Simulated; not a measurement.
A plane-wave DFT run (scalar-relativistic PAW potentials unless the input names others): input and command.

```yaml
crystal:
  lattice:
    - [3.4847990789, 0.0, 0.0]
    - [-1.7423995395, 3.0179245294, 0.0]
    - [0.0, 0.0, 6.084]
  atoms:
    - { symbol: Zr, position: [0.0, 0.0, 0.0] }
    - { symbol: S, position: [0.3333333333, 0.6666666667, 0.2492] }
    - { symbol: S, position: [0.6666666667, 0.3333333333, 0.7508] }
basis:
  ecutwfc: 420
kpoints:
  mp_grid: { grid: [12, 12, 6] }
hamiltonian:
  xc: pbe
  dispersion: d3bj
  hubbard: { sites: [{ species: Zr, l: d, u_eff: 20.0 }] }
scf:
  occupations: { method: gaussian, width: 0.05 }
  max_iter: 75
output:
  forces: true
  eigenvalues: true
  stress: true
```

```bash
dft run input.yaml --threads 1 --pin off --max-ram 2560MiB --backend cpu --events-out ev --progress --plain --runs-dir out
```

Abridged log:
```
Zr: projections on atomic orbitals take those of the free atom [Ar 3d10] 4s2 4p6 4d2 5s2, of charge +0.00 (hamiltonian.pseudopotentials.projection_atoms); the dataset's partial waves leave at most 4.4e-6 of an orbital's norm unspanned inside its sphere
S: projections on atomic orbitals take those of the free atom [Ne] 3s2 3p4, of charge +0.00 (hamiltonian.pseudopotentials.projection_atoms); the dataset's partial waves leave at most 1.6e-7 of an orbital's norm unspanned inside its sphere
Pseudopotentials: kind: paw
Pseudopotential: Zr, paw, valence charge 12, recommended cutoff 420 eV (normal)
Pseudopotential: S, paw, valence charge 6, recommended cutoff 420 eV (normal)
Functional definition: PBE
Crystal: 3 atoms, lattice volume = 63.985 Å³
Basis set: ecut = 420 eV, 1275 PW (Γ), exchange–correlation on 48×48×90 points (8 copies of the dense FFT grid, shifted against one another)
Bands: 16, of which v1, the nominal top of the filled ones, is band 12 counted from 1 (11 counted from 0)
Symmetry: 12 space group operations
Space group: P-3m1 (ITA 164), of the structure as read, at distance tolerance 4.0e-5 Å
k-points: 100 of 864
Initial density: superposition of atomic densities (chi_scale 0.1, normalization cell, long waves of neutral atoms under a Hubbard term (reshape's long-wave potential 0.08 eV rms, cloud 2.80 Å wide))
Initial wavefunctions: pseudopotential atomic-orbital guess
Functional: x = pbe(κ = 0.804, μ = 0.21951497), c = pbe(β = 0.06672455)
SCF iter   1: F=—  HF=-5978.148335 eV  |F-HF|=—  |Δ(HF+E_count)|=         —  Δρ=6.99e-2  dr2=4.60e0  ethr=3.10e-3  ⟨swp⟩=6.0  Hψ=9652  notcnv=0
SCF iter   2: F=—  HF=-5977.169641 eV  |F-HF|=—  |Δ(HF+E_count)|=   9.79e-1  Δρ=2.69e-2  dr2=2.65e-1  ethr=3.10e-3  ⟨swp⟩=3.4  Hψ=4346  notcnv=0
SCF iter   3: F=—  HF=-5977.560424 eV  |F-HF|=—  |Δ(HF+E_count)|=   3.91e-1  Δρ=1.25e-2  dr2=8.41e-2  ethr=1.10e-3  ⟨swp⟩=4.5  Hψ=5468  notcnv=0
SCF iter   4: F=—  HF=-5977.915283 eV  |F-HF|=—  |Δ(HF+E_count)|=   3.55e-1  Δρ=1.30e-2  dr2=4.23e-1  ethr=3.50e-4  ⟨swp⟩=4.7  Hψ=5003  notcnv=0
SCF iter   5: F=—  HF=-5977.947255 eV  |F-HF|=—  |Δ(HF+E_count)|=   3.20e-2  Δρ=5.16e-3  dr2=2.14e-2  ethr=3.50e-4  ⟨swp⟩=4.1  Hψ=4847  notcnv=0
SCF iter   6: F=—  HF=-5977.967353 eV  |F-HF|=—  |Δ(HF+E_count)|=   2.01e-2  Δρ=1.49e-3  dr2=3.47e-3  ethr=8.90e-5  ⟨swp⟩=3.1  Hψ=3607  notcnv=0
SCF iter   7: F=—  HF=-5977.969829 eV  |F-HF|=—  |Δ(HF+E_count)|=   2.48e-3  Δρ=3.24e-4  dr2=1.62e-4  ethr=1.45e-5  ⟨swp⟩=3.0  Hψ=3771  notcnv=0
SCF iter   8: F=—  HF=-5977.969800 eV  |F-HF|=—  |Δ(HF+E_count)|=   2.93e-5  Δρ=4.04e-5  dr2=2.17e-6  ethr=6.76e-7  ⟨swp⟩=2.4  Hψ=2707  notcnv=0
SCF iter   9: F=—  HF=-5977.969801 eV  |F-HF|=—  |Δ(HF+E_count)|=   1.08e-6  Δρ=9.37e-6  dr2=8.67e-8  ethr=4.17e-10  ⟨swp⟩=6.8  Hψ=10679  notcnv=0
SCF iter  10: F=-5977.969801 eV  HF=-5977.969801 eV  |F-HF|=3.11e-10  |Δ(HF+E_count)|=   1.15e-8  Δρ=9.33e-7  dr2=4.02e-10  ethr=3.61e-10  ⟨swp⟩=3.7  Hψ=7024  notcnv=0
SCF 1 converged in 10 iterations: F = -5977.969801 eV  dr2 = 4.02e-10
SCF converged after 10 iterations
Free energy (F): -5977.969801 eV
Harris-Foulkes:  -5977.969801 eV  (|F-HF|=3.11e-10)
Internal energy: -5977.969801 eV  (E = F + TS)
E sigma→0 (E₀):  -5977.969801 eV
Fermi energy:    10.791162 eV
  E_disp       = -1.112590  (pairwise vdW)
--- Forces (eV/Å), atoms counted from 1 ---
  atom   1  Zr     0.00000000     0.00000000     0.00000000
  atom   2  S      0.00000000     0.00000000     1.83274809
  atom   3  S      0.00000000     0.00000000    -1.83274809
--- Stress (GPa, compression-positive) ---
       37.266998       0.000000       0.000000
        0.000000      37.266998       0.000000
        0.000000       0.000000      13.637854
  P = ⅓ Tr σ = 29.3906 GPa (293.906 kbar)
Occupation matrices written to <dir>
```

Q: What should be changed?

A: The fault is an enormous or negative U (hamiltonian.hubbard: not typed → {"sites": [{"species": "Zr", "l": "d", "u_eff": 20.0}]}, the first being the value of the sound run). Setting it back cures it. The run converged all the same, with an energy at zero smearing 5.2 eV/atom above the reference's (the Hamiltonian itself differs), pressure 29.39 GPa, largest force 1.833 eV/Å, gap on the mesh 4.39 eV, so convergence alone doesn't show that an input is right. A reference run from the same start on usual settings converged with pressure 5.57 GPa, largest force 0.272 eV/Å, gap on the mesh 0.35 eV.

It took 26 s on 1 thread of AMD EPYC (Zen 3), on a shared host, peak memory 0.47 GiB.